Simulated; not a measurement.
# TiO2: a single-point run

The task is a single-point run on TiO2. The structure is shown as the input types it.

Computed with an electronic-structure code (Kohn-Sham DFT, with the functional, basis and potentials that each input names, unless a step's input says otherwise).

### 1 The starting structure

Symmetry: P4_2/mnm, No. 136, tetragonal system. The conventional cell has a = 4.591 Å, b = 4.591 Å, c = 2.939 Å, α = 90.00°, β = 90.00°, γ = 90.00°. Ti (site symmetry mmm) has 6 O at 1.94 to 1.98 Å as nearest neighbours. Around O (site symmetry m2m) lie 3 Ti at 1.94 to 1.98 Å.

Coordinates:

```
CELL_PARAMETERS angstrom
4.59126 0.00000 0.00000
0.00000 4.59126 0.00000
0.00000 0.00000 2.93899
ATOMIC_POSITIONS crystal
Ti 0.00000 0.00000 0.00000
Ti 0.50000 0.50000 0.50000
O 0.30444 0.30444 0.00000
O 0.19556 0.80444 0.50000
O 0.69556 0.69556 0.00000
O 0.80444 0.19556 0.50000
```

### 2 Running it

input.yaml reads:

```yaml
crystal:
  lattice:
    - [4.59125775914, 0.0, 0.0]
    - [0.0, 4.59125775914, 0.0]
    - [0.0, 0.0, 2.93898985394]
  atoms:
    - { symbol: Ti, position: [0.0, 0.0, 0.0] }
    - { symbol: Ti, position: [0.5, 0.5, 0.5] }
    - { symbol: O, position: [0.304438181743, 0.304438181743, 0.0] }
    - { symbol: O, position: [0.195561818257, 0.804438181743, 0.5] }
    - { symbol: O, position: [0.695561818257, 0.695561818257, 0.0] }
    - { symbol: O, position: [0.804438181743, 0.195561818257, 0.5] }
kpoints:
  mp_grid: { grid: [6, 6, 8] }
scf:
  occupations: { method: fixed }
  max_iter: 100
hamiltonian:
  Xc: pbesol
  pseudopotentials: { kind: paw }
output:
  forces: true
  stress: true
  eigenvalues: true
  eigenstates:
    nscf_kmesh: { grid: [6, 6, 10] }
    de_dk: true
    e_range: [-9, 11.86892689211]
  optics:
    e_range: [0, 30]
    de: 0.2
    sigma: 0.25
    bands: { spectra_wanted_up_to: 30 }
    nscf_kmesh: { grid: [6, 6, 10] }
checkpoint:
  write: ck
  write_wavefunctions: false
```

Command:

```console
$ dft run input.yaml --threads 2 --pin off --max-ram 6144MiB --backend cpu --events-out ev --progress --plain --runs-dir out
```

Q: Will this input give a usable result? If not, why, and what should change?

The run ended at the input check. Its message: «line 19 column 3: unknown field `Xc`, expected one of xc, dispersion, noncollinear_xc, pseudopotentials, hubbard, deformation_potential_offset, ...»

In the input, hamiltonian.Xc is pbesol. A key is misspelt, and the program accepts no key that it doesn't know.

What to do: spell the key as the program lists it.
